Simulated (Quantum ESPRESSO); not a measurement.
# AgAu in Quantum ESPRESSO: the effect of dispersion

The system is AgAu.

```
Au Ag
1.0
     1.45759    0.84154    4.73064
    -1.45759    0.84154    4.73064
     0.00000   -1.68308    4.73064
Au Ag
1 1
Cartesian
  0.0000 0.0000 7.0960
  0.0000 0.0000 0.0000
```

The cell comes from a database or a generator and needn't be the stable form of this composition.

Alike in all runs:

```yaml
Program: Quantum ESPRESSO 7.5
Task: relaxation of cell and atoms
Functional: PBEsol
Potentials_or_basis: GBRV 1.5 PBEsol
Cutoff: 762 eV
Density_cutoff: 6095 eV
k_mesh: 11 × 11 × 11
Occupations: fermi-dirac, width 0.05 eV
Spin: no spin polarisation
Target_pressure: 0.3 kbar
```

Each run relaxes the cell or the atoms first.

| dispersion | relaxed volume (Å³/atom) |
| --- | --- |
| none | ? |
| D3 | 16.36 |
| D3(BJ) | 16.26 |
| rVV10 | 16.13 |

Problem. What does the run with dispersion none give?

Solution. Relaxed volume 16.74 Å³/atom.

Caveats: pairwise dispersion overbinds metals, which lowers pressure and volume (some runs); rVV10's parameter b was fitted to another functional (some runs).

Timing: 4 timed runs behind this (inputs of 2 atoms) took 5.4 to 6.4 min of wall time each, on 2 MPI ranks of Intel Xeon 6975P-C (Granite Rapids). For example: PBEsol cell relaxation, 5.4 min; PBEsol+D3(BJ) cell relaxation, 6 min; PBEsol+D3 cell relaxation, 6.2 min. Each time covers all that its run computed. The hosts were shared, so the times are rough.
